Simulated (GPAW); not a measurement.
Write an ASE script for GPAW 26.7.0 that does the following.

```yaml
Task: band structure
Functional: r2SCAN
Potentials_or_basis: GPAW PAW data sets (gpaw-data 1.2.1)
Cutoff: 800 eV
Basis: pw
k_mesh: 4 × 4 × 4
Occupations: fermi-dirac, width 0.05 eV
Spin: no spin polarisation
Maxiter: 150
Band_path: GPZQGFP1Q1LZ
Band_points: 80
```

SiO2:

```xyz
9
Lattice="3.9756 2.2953 2.6165 -3.9756 2.2953 2.6165 0.0000 -4.5906 2.6165" Properties=species:S:1:pos:R:3 pbc="T T T"
Si   -0.8574   -1.4851    3.9248
Si   -0.8574    1.4851    3.9248
Si    1.7148    0.0000    3.9248
O    -1.3237    2.2953    2.6165
O     2.6496   -0.0013    2.6165
O    -1.3259   -2.2940    2.6165
O     0.7574    1.3118    3.9248
O     0.7574   -1.3118    3.9248
O    -1.5148    0.0000    3.9248
```

The cell comes from a database or a generator and needn't be the stable form of this composition.

These files were run (other wordings do the same):

run.py

```python
from ase import Atoms
from ase.dft.bandgap import bandgap
from ase.io import write
from ase.units import GPa
from gpaw import GPAW, PW

atoms = Atoms(['Si', 'Si', 'Si', 'O', 'O', 'O', 'O', 'O', 'O'],
              cell=[[3.9755720963, 2.29529762, 2.6165425814],
                    [-3.9755720963, 2.29529762, 2.6165425814],
                    [0.0, -4.59059524, 2.6165425814]],
              scaled_positions=[[0.28432908, 0.5, 0.71567092],
                                [0.5, 0.71567092, 0.28432908],
                                [0.71567092, 0.28432908, 0.5],
                                [0.333518335, 0.666481665, 0.0],
                                [0.666481665, 0.0, 0.333518335],
                                [0.0, 0.333518335, 0.666481665],
                                [0.69051177, 0.5, 0.30948823],
                                [0.5, 0.30948823, 0.69051177],
                                [0.30948823, 0.69051177, 0.5]],
              pbc=True)

calc = GPAW(mode=PW(800),
            xc='MGGA_X_R2SCAN+MGGA_C_R2SCAN',
            kpts={'size': (4, 4, 4), 'gamma': True},
            occupations={'name': 'fermi-dirac', 'width': 0.05},
            nbands=43,
            convergence={'density': 1e-05, 'energy': 1e-05},
            maxiter=150,
            txt='gpaw.txt')
atoms.calc = calc
energy = atoms.get_potential_energy()
forces = atoms.get_forces()
stress = atoms.get_stress()
calc.write('gs.gpw')
write('result.traj', atoms)
print(f'Energy: {energy:.6f} eV')
print('Forces (eV/A):')
print(forces.round(4))
print('Stress (GPa):', (stress / GPa).round(3))
print('Fermi level:', round(calc.get_fermi_level(), 4), 'eV')
print(f'Gap: {bandgap(calc)[0]:.4f} eV, direct: {bandgap(calc, direct=True)[0]:.4f} eV')

path = atoms.cell.bandpath('GPZQGFP1Q1LZ', npoints=80, eps=1e-4)
bs_calc = calc.fixed_density(kpts=path, symmetry='off', nbands=69,
                             convergence={'bands': 'CBM+6.0', 'eigenstates': 1e-6}, txt='bands.txt')
bs = bs_calc.band_structure()
bs.write('bs.json')
print(f'Gap on the path: {bandgap(bs_calc)[0]:.4f} eV')
```

Potentials or basis: GPAW PAW data sets (gpaw-data 1.2.1), pw.

Launch:

```sh
$ OMP_NUM_THREADS=1 python run.py
```

Results of the run:

| Item | Value |
| --- | --- |
| Pressure | 2.7 GPa |
| Largest force | 0.251 eV/Å |
| Band gap on the k mesh | 6.43 eV, direct |
| Band gap along the path | 6.41 eV, indirect (least direct gap 6.43 eV) |

Caveat: the PAW data sets were made with another functional, which shifts forces and pressure a little.

Wall time 20 min on 1 thread of Arm Neoverse V2, on a shared host, peak memory 1.2 GiB.
